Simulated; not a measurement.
# Convergence study of Pa

Which SCF settings change the result for Pa, and which only the effort? The default run comes first. We look at Pa: its deposited structure (space group I4/mmm), with 1 atom per cell. Source: COD entry 1537782; the sample's temperature and pressure aren't taken into account.

Method: DFT PBE, PAW, plane waves, scalar-relativistic.

2 further runs of the same task are left out: 1 for a known fault of the program, 1 that didn't finish.

## Step 1: The structure to begin with

The structure is tetragonal, space group I4/mmm (No. 139). The conventional cell has a = 3.940 Å, b = 3.940 Å, c = 3.244 Å, α = 90.00°, β = 90.00°, γ = 90.00°. Pa (site symmetry 4/mmm) has 10 Pa at 3.22 to 3.24 Å as nearest neighbours.

As a file:

```
CELL_PARAMETERS angstrom
-1.97000 1.97000 1.62200
1.97000 -1.97000 1.62200
1.97000 1.97000 -1.62200
ATOMIC_POSITIONS crystal
Pa 0.00000 0.00000 0.00000
```

Atoms are counted from 1 in the order of input.yaml (Pa1 and so on).

After the default run come: Anderson, β 0.8, backtracking line search; iteration limit 8; linear mixing, β 0.2, Kerker; Fermi–Dirac width 0.01 eV, no switch to direct minimisation; density-residual threshold 1e-11 eV; direct minimisation.

The search for lower states is off throughout, and inputs that name a mixer don't switch to direct minimisation unless they say so. Spin polarisation is off.

## Step 2: Default SCF settings

Input file input.yaml:

```yaml
crystal:
  lattice:
    - [-1.97, 1.97, 1.622]
    - [1.97, -1.97, 1.622]
    - [1.97, 1.97, -1.622]
  atoms:
    - { symbol: Pa, position: [0.0, 0.0, 0.0] }
hamiltonian:
  xc: pbe
  pseudopotentials: { kind: paw }
basis:
  ecutwfc: 420
kpoints:
  mp_grid: { grid: [12, 12, 11] }
scf:
  occupations: { method: fermi_dirac, width: 0.1 }
  lower_state_search: "off"
output:
  forces: true
  stress: true
```

Started as:

```sh
> dft run input.yaml --threads 2 --pin off --max-ram 5120MiB --backend cpu --events-out ev --progress --plain --runs-dir out
```

Output (excerpt; [...] marks lines left out):

```text
Warning: crystal.symmetry: narrowed to the stabiliser of the k-point mesh — unitary ops 16 → 4; excluded 12 operations that carry a point of the 12×12×11 mesh (shift [0, 0, 0]) off the mesh (the run samples exactly the mesh kpoints.mp_grid names, as under crystal.symmetry.detect: false, [...]
band count auto-derived: 16 (N_el = 13.0; filled up to band 7; 11 by the electrons, moments and atoms)
[...]
Pseudopotentials: kind: paw
Pseudopotential: Pa, paw, valence charge 13, recommended cutoff 420 eV (normal), Pa.paw
Functional definition: PBE
[...]
Crystal: 1 atoms, lattice volume = 25.179 Å³
Basis set: ecut = 420 eV, 513 PW (Γ), exchange–correlation on 48×48×48 points (8 copies of the dense FFT grid, shifted against one another)
Bands: 16, of which v1, the nominal top of the filled ones, is band 7 counted from 1 (6 counted from 0)
Symmetry: 4 space group operations
k-points: 433 of 1584
[...]
SCF iter   1: F=—  HF=-13647.840747 eV  |F-HF|=—  |Δ(HF+E_count)|=         —  Δρ=1.03e-2  dr2=7.13e-3  ethr=1.77e-3  ⟨swp⟩=5.8  Hψ=39795  notcnv=0
[...]
SCF iter   6: F=-13647.846999 eV  HF=-13647.846999 eV  |F-HF|=1.44e-9  |Δ(HF+E_count)|=   4.19e-8  Δρ=5.90e-6  dr2=5.27e-9  ethr=6.20e-10  ⟨swp⟩=2.7  Hψ=21223  notcnv=0
[...]
SCF converged after 6 iterations
Free energy (F): -13647.846999 eV
[...]
E sigma→0 (E₀):  -13647.806293 eV
Entropy (-TS):   -0.081411 eV (-81.411 meV/atom)
Fermi energy:    19.877376 eV
[...]
--- Forces (eV/Å), atoms counted from 1 ---
  atom   1  Pa    -0.00000000     0.00000000     0.00000000
[...]
--- Stress (GPa, compression-positive) ---
       -0.828130       0.011455       0.190919
        0.011455      -0.828130       0.190919
        0.190912       0.190912      -2.930054
  P = ⅓ Tr σ = -1.5288 GPa (-15.288 kbar)
```

Run time: 7.3 s. Hardware: 2 threads of Arm Neoverse N1, shared host; peak memory 0.43 GiB.

With the default settings (MSR1 mixing, preconditioner none) the run converges in 6 iterations, with no gap on the k-mesh.

## Step 3: Anderson, β 0.8, backtracking line search

Changes to input.yaml since step 2:

```diff
@@ -17,2 +17,5 @@
   lower_state_search: "off"
+  algorithm: density_mixing
+  max_iter: 50
+  mixing: { algorithm: anderson, beta: 0.8, globalisation: backtrack }
 output:
```

Started as:

```sh
> dft run input.yaml --threads 2 --pin off --max-ram 5120MiB --backend cpu --events-out ev --progress --plain --runs-dir out
```

Output (excerpt; [...] marks lines left out):

```text
[... 21 lines as in an earlier run ...]
[...]
SCF iter   1: F=—  HF=-13647.840697 eV  |F-HF|=—  |Δ(HF+E_count)|=         —  Δρ=1.04e-2  dr2=7.20e-3  ethr=1.66e-5  ⟨swp⟩=2.0  Hψ=48618  notcnv=0
[...]
SCF iter   6: F=-13647.846999 eV  HF=-13647.846999 eV  |F-HF|=1.72e-8  |Δ(HF+E_count)|=   5.39e-7  Δρ=1.27e-5  dr2=3.59e-8  ethr=2.31e-10  ⟨swp⟩=4.7  Hψ=18158  notcnv=0
[...]
SCF converged after 6 iterations
Stability not checked: this state was not tested for a lower state beside it, because the mixer in use, unlike msr1, does not test its closes by its own steps (another_mixer; see scf.mixing.algorithm and scf.lower_state_search)
Free energy (F): -13647.846999 eV
[...]
E sigma→0 (E₀):  -13647.806291 eV
Entropy (-TS):   -0.081415 eV (-81.415 meV/atom)
Fermi energy:    19.877297 eV
[... 23 lines left out: energy terms, forces, stress ...]
```

Run time: 7.5 s. Hardware: 2 threads of Arm Neoverse N1, shared host; peak memory 0.43 GiB.

The count stays at 6. Against the default run: the same free energy.

## Step 4: Iteration limit 8

Changes to input.yaml since step 3:

```diff
@@ -17,5 +17,3 @@
   lower_state_search: "off"
-  algorithm: density_mixing
-  max_iter: 50
-  mixing: { algorithm: anderson, beta: 0.8, globalisation: backtrack }
+  max_iter: 8
 output:
```

Started as:

```sh
> dft run input.yaml --threads 2 --pin off --max-ram 5120MiB --backend cpu --events-out ev --progress --plain --runs-dir out
```

Output (excerpt; [...] marks lines left out):

```text
[... 21 lines as in an earlier run ...]
SCF iter   1: F=—  HF=-13647.840747 eV  |F-HF|=—  |Δ(HF+E_count)|=         —  Δρ=1.03e-2  dr2=7.13e-3  ethr=1.77e-3  ⟨swp⟩=5.8  Hψ=39795  notcnv=0
[...]
SCF iter   5: F=-13647.846999 eV  HF=-13647.846999 eV  |F-HF|=2.29e-8  |Δ(HF+E_count)|=   4.10e-7  Δρ=2.63e-5  dr2=8.06e-8  ethr=7.69e-10  ⟨swp⟩=3.7  Hψ=23275  notcnv=0
[...]
SCF converged after 5 iterations
Stability not checked: this state was not tested for a lower state beside it, because too few of the mixer's solves of this state at the end of the SCF gave a reading for the test (the SCF was short, the solves that were read can be of a state that the SCF has left, the mixer's history [...]
Free energy (F): -13647.846999 eV
[...]
E sigma→0 (E₀):  -13647.806294 eV
Entropy (-TS):   -0.081409 eV (-81.409 meV/atom)
Fermi energy:    19.877395 eV
[... 23 lines left out: energy terms, forces, stress ...]
```

Run time: 6.9 s. Hardware: 2 threads of Arm Neoverse N1, shared host; peak memory 0.43 GiB.

It takes 5 iterations (default 6). Against the default run: the same free energy.

## Step 5: Linear mixing, β 0.2, Kerker

Changes to input.yaml since step 4:

```diff
@@ -17,3 +17,5 @@
   lower_state_search: "off"
-  max_iter: 8
+  algorithm: density_mixing
+  max_iter: 50
+  mixing: { algorithm: anderson, ndim: 1, beta: 0.2, preconditioner: kerker }
 output:
```

Started as:

```sh
> dft run input.yaml --threads 2 --pin off --max-ram 5120MiB --backend cpu --events-out ev --progress --plain --runs-dir out
```

Output (excerpt; [...] marks lines left out):

```text
[... 21 lines as in an earlier run ...]
SCF iter   1: F=—  HF=-13647.840747 eV  |F-HF|=—  |Δ(HF+E_count)|=         —  Δρ=1.03e-2  dr2=7.13e-3  ethr=1.77e-3  ⟨swp⟩=5.8  Hψ=39795  notcnv=0
[...]
SCF iter  35: F=-13647.846999 eV  HF=-13647.846999 eV  |F-HF|=4.53e-8  |Δ(HF+E_count)|=   1.90e-8  Δρ=2.76e-5  dr2=7.31e-8  ethr=7.69e-10  ⟨swp⟩=3.0  Hψ=12912  notcnv=0
[...]
SCF converged after 35 iterations
[... 1 line as in an earlier run ...]
Free energy (F): -13647.846999 eV
[...]
E sigma→0 (E₀):  -13647.806292 eV
Entropy (-TS):   -0.081413 eV (-81.413 meV/atom)
Fermi energy:    19.877344 eV
[... 23 lines left out: energy terms, forces, stress ...]
```

It took 19 s on 2 threads of Arm Neoverse N1, shared host; peak memory 0.42 GiB.

35 iterations against 6; the same free energy.

## Step 6: Fermi–Dirac width 0.01 eV, no switch to direct minimisation

Changes to input.yaml since step 5:

```diff
@@ -15,3 +15,3 @@
 scf:
-  occupations: { method: fermi_dirac, width: 0.1 }
+  occupations: { method: fermi_dirac, width: 0.01 }
   lower_state_search: "off"
@@ -19,3 +19,3 @@
   max_iter: 50
-  mixing: { algorithm: anderson, ndim: 1, beta: 0.2, preconditioner: kerker }
+  mixing: {}
 output:
```

Started as:

```sh
> dft run input.yaml --threads 2 --pin off --max-ram 5120MiB --backend cpu --events-out ev --progress --plain --runs-dir out
```

Output (excerpt; [...] marks lines left out):

```text
[... 21 lines as in an earlier run ...]
SCF iter   1: F=—  HF=-13647.797561 eV  |F-HF|=—  |Δ(HF+E_count)|=         —  Δρ=1.06e-2  dr2=8.35e-3  ethr=1.77e-3  ⟨swp⟩=6.0  Hψ=34306  notcnv=0
[...]
SCF iter   6: F=-13647.804375 eV  HF=-13647.804375 eV  |F-HF|=3.73e-9  |Δ(HF+E_count)|=   2.87e-8  Δρ=4.97e-6  dr2=5.18e-9  ethr=4.34e-10  ⟨swp⟩=2.1  Hψ=20669  notcnv=0
[...]
SCF converged after 6 iterations
Free energy (F): -13647.804375 eV
[...]
E sigma→0 (E₀):  -13647.803839 eV
Entropy (-TS):   -0.001070 eV (-1.070 meV/atom)
Fermi energy:    19.889132 eV
[...]
--- Forces (eV/Å), atoms counted from 1 ---
  atom   1  Pa    -0.00000000     0.00000000     0.00000000
[...]
--- Stress (GPa, compression-positive) ---
       -1.353925       0.084796       0.242085
        0.084796      -1.353925       0.242085
        0.242075       0.242075      -2.875900
  P = ⅓ Tr σ = -1.8612 GPa (-18.612 kbar)
```

Wall time 7 s (2 threads of Arm Neoverse N1, shared host); peak memory 0.43 GiB.

The count stays at 6. Against the default run: free energy shifted by +42.6 meV/atom, zero-width estimate shifted by +2.5 meV/atom, pressure -1.9 GPa against -1.5.

## Step 7: Density-residual threshold 1e-11 eV

Changes to input.yaml since step 6:

```diff
@@ -15,7 +15,5 @@
 scf:
-  occupations: { method: fermi_dirac, width: 0.01 }
+  occupations: { method: fermi_dirac, width: 0.1 }
   lower_state_search: "off"
-  algorithm: density_mixing
-  max_iter: 50
-  mixing: {}
+  convergence: { dr2_threshold: "1e-11 eV" }
 output:
```

Started as:

```sh
> dft run input.yaml --threads 2 --pin off --max-ram 5120MiB --backend cpu --events-out ev --progress --plain --runs-dir out
```

Output (excerpt; [...] marks lines left out):

```text
[... 21 lines as in an earlier run ...]
SCF iter   1: F=—  HF=-13647.840747 eV  |F-HF|=—  |Δ(HF+E_count)|=         —  Δρ=1.03e-2  dr2=7.13e-3  ethr=1.77e-3  ⟨swp⟩=5.8  Hψ=39795  notcnv=0
[...]
SCF iter   8: F=-13647.846999 eV  HF=-13647.846999 eV  |F-HF|=0.00e0  |Δ(HF+E_count)|=  2.55e-11  Δρ=1.77e-7  dr2=4.40e-12  ethr=1.00e-12  ⟨swp⟩=5.9  Hψ=22267  notcnv=0
[...]
SCF converged after 8 iterations
Free energy (F): -13647.846999 eV
[...]
E sigma→0 (E₀):  -13647.806293 eV
Entropy (-TS):   -0.081412 eV (-81.412 meV/atom)
Fermi energy:    19.877367 eV
[... 23 lines left out: energy terms, forces, stress ...]
```

It took 8.2 s on 2 threads of Arm Neoverse N1, shared host; peak memory 0.43 GiB.

It takes 8 iterations (default 6). Against the default run: the same free energy.

## Step 8: Direct minimisation

Changes to input.yaml since step 7:

```diff
@@ -17,3 +17,4 @@
   lower_state_search: "off"
-  convergence: { dr2_threshold: "1e-11 eV" }
+  algorithm: direct_min
+  max_iter: 150
 output:
```

Started as:

```sh
> dft run input.yaml --threads 2 --pin off --max-ram 5120MiB --backend cpu --events-out ev --progress --plain --runs-dir out
```

Output (excerpt; [...] marks lines left out):

```text
[... 21 lines as in an earlier run ...]
SCF iter   1: F=—  HF=-13647.840508 eV  |F-HF|=—  |Δ(HF+E_count)|=         —  Δρ=1.04e-2  dr2=7.20e-3  ethr=1.77e-3  ⟨swp⟩=5.3  Hψ=29191  notcnv=0
[...]
SCF iter   5: F=-13647.846999 eV  HF=-13647.846999 eV  |F-HF|=4.51e-10  |Δ(HF+E_count)|=   1.97e-9  Δρ=1.72e-6  dr2=5.68e-10  ethr=3.37e-10  ⟨swp⟩=3.5  Hψ=12035  notcnv=0  defer=1
the search or the solves at the SCF's close may have found levels that the self-consistency loop had missed (the run counts none). By its estimate they hold under 1e-12 electrons; where the run keeps them, the occupations were computed again with them
[...]
SCF converged after 5 iterations
Stability not checked: this state was not tested for a lower state beside it, because a direct minimisation reached the state, and no test of it is asked (direct_minimisation; see scf.lower_state_search)
Free energy (F): -13647.846999 eV
[...]
E sigma→0 (E₀):  -13647.806293 eV
Entropy (-TS):   -0.081412 eV (-81.412 meV/atom)
Fermi energy:    19.877368 eV
[... 28 lines left out: energy terms, forces, stress, bands ...]
```

It took 22 s on 2 threads of Arm Neoverse N1, shared host; peak memory 0.69 GiB.

Compared with step 2: the same free energy; 5 iterations in place of 6.

## Step 9: The runs side by side

```tsv
step	settings	iterations	time	against the default run
2	default SCF settings	6	7.3 s	reference
3	Anderson, β 0.8, backtracking line search	6	7.5 s	the same free energy
4	iteration limit 8	5	6.9 s	the same free energy
5	linear mixing, β 0.2, Kerker	35	19 s	the same free energy
6	Fermi–Dirac width 0.01 eV, no switch to direct minimisation	6	7 s	free energy shifted by +42.6 meV/atom, zero-width estimate shifted by +2.5 meV/atom, pressure -1.9 GPa against -1.5
7	density-residual threshold 1e-11 eV	8	8.2 s	the same free energy
8	direct minimisation	5	22 s	the same free energy
```

Decimal logarithm of the largest residual (eV) by iteration, counted through all cycles of a run:

```
iteration  step 2  step 3  step 4  step 5  step 6  step 7  step 8
        1    -2.1    -2.1    -2.1    -2.1    -2.1    -2.1    -2.1
        2    -2.6    -3.1    -2.6    -2.3    -2.5    -2.6    -4.0
        3    -4.5    -4.0    -4.5    -2.5    -4.4    -4.5    -5.7
        4    -5.5    -4.6    -5.5    -2.6    -5.0    -5.5    -7.4
        5    -7.1    -6.2    -7.1    -2.8    -7.2    -7.1    -9.2
        7       -       -       -    -3.1       -    -9.9       -
       10       -       -       -    -3.6       -       -       -
       13       -       -       -    -4.0       -       -       -
       16       -       -       -    -4.4       -       -       -
       20       -       -       -    -5.0       -       -       -
       23       -       -       -    -5.5       -       -       -
       26       -       -       -    -5.9       -       -       -
       29       -       -       -    -6.3       -       -       -
       32       -       -       -    -6.7       -       -       -
       35       -       -       -    -7.1       -       -       -
```

## Step 10: Summary of results

| quantity | value |
| --- | --- |
| default run | 6 iterations, with no gap on the k-mesh |
| fewest iterations to that state among the runs shown (an iteration of direct minimisation costs more) | 5 (iteration limit 8) |
| most iterations to it | 35 (linear mixing, β 0.2, Kerker) |
| runs that end in another state, among changes of path alone | 0 |
| largest shift of the free energy by occupations, cutoff, mesh or field | +42.6 meV/atom (Fermi–Dirac width 0.01 eV, no switch to direct minimisation) |

**Reading.** 5 runs solve the same problem and reach the default's state, in 5 to 35 iterations: there the settings change the path, not the answer. Occupations, cutoff, mesh and fields change the problem that is solved, not just the path; the largest shift here is that of “Fermi–Dirac width 0.01 eV, no switch to direct minimisation”. Other settings tried on this cell gave no result: mesh with a zero (input refused); cutoff in an unknown unit (input refused); Anderson, β 1.5, history 8 (input refused). Counts include iterations that the program adds to test a close, so a difference of one or two ranks nothing. The starting density is a sum of atomic densities corrected by a trained network, so it is already close to self-consistency. Spin–orbit coupling is left out, and with it any orbital moment of an open f shell. The mesh has less symmetry than the lattice, which lowers the symmetry of the run.
